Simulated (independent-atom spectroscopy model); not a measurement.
Calculated for a thin film: kinematic factor at the mean atomic weight, Rutherford cross section in the laboratory frame with L'Ecuyer screening, area = atoms × cross section. Energy loss, isotope splitting and nuclear resonances are left out, resolution is ideal, and atoms about as light as the ion give no peak. Conditions: 2 MeV ⁷Li ions, scattering angle 170°.

**Question.** Every element of the compound shows at least one peak. Which elements are present, and in what ratio?

```csv
energy (keV),relative intensity
225,15.7
726,73.2
1454,100.0
```

In this model the signal per atom, relative to the largest, is 0.0196 for the peak at 225, 0.122 for the peak at 726, 1.00 for the peak at 1454.

**Answer.** SrSi₆N₈. Assignments: 225 N, 726 Si, 1454 Sr. Intensity over signal per atom gives N 15.7/0.0196 ≈ 800, Si 73.2/0.122 ≈ 600, Sr 100.0/1.00 ≈ 100, in the ratio 8 : 6 : 1.
